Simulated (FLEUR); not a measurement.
## SnS under changes of volume

One of the cells (24.389 Å³/atom); the others are scaled copies at fixed shape and fractional positions:

```
Sn S
1.0
     0.00000    2.90000    2.90000
     2.90000    0.00000    2.90000
     2.90000    2.90000    0.00000
Sn S
1 1
Direct
  0.50000 0.50000 0.50000
  0.00000 0.00000 0.00000
```

Measurements of this composition are mostly on another form, of space group No. 62.

| Property | Result |
| --- | --- |
| Program | FLEUR MaX-R8.1 (later development tree) |
| Functional | LDA |
| Potentials or basis | all-electron |
| Basis | FLAPW |
| Kmax | 4.38 1/bohr |
| k mesh | 8 × 8 × 8 |
| Occupations | fermi-dirac, width 0.05 eV |
| Spin | no spin polarisation |

```tsv
volume (Å³/atom)	energy over the lowest point (meV/atom)	gap on the mesh (eV)
22.926	0.00	0.73
23.413	1.28	0.70
24.389	15.10	0.66
25.365	41.51	0.50
25.852	?	?
```

Problem. What does the run at 25.852 Å³/atom give?

Solution. Energy over the lowest point 58.65 meV/atom; gap on the mesh 0.42 eV.

Worked out: A Birch-Murnaghan fit of order 2 (a polynomial in V^(-2/3)) to the other rows has its minimum at 23.02 Å³/atom with B0 = V·E''(V) = 65 GPa. It gives 58.64 meV/atom at 25.852 Å³/atom, against the run's 58.65. A parabola through the other rows of the gap, of slope -5.58 eV per unit of ln V there, extrapolates to 0.41 eV, against the run's 0.42.

Energies are extrapolated to zero smearing.

Caveats: spin-orbit coupling is left out, which moves the levels of the heavy elements.

A mesh can miss the band edges.

Cost: 5 timed runs behind this (LDA equation of state; inputs of 2 atoms) took 40 to 53 s of wall time each (median 50 s), on one thread of Intel Xeon Platinum 8259CL (Skylake/Cascade Lake). Launch command: `inpgen -f crystal.txt -profile fastHighL; fleur_MPI`. The hosts were shared with other jobs.
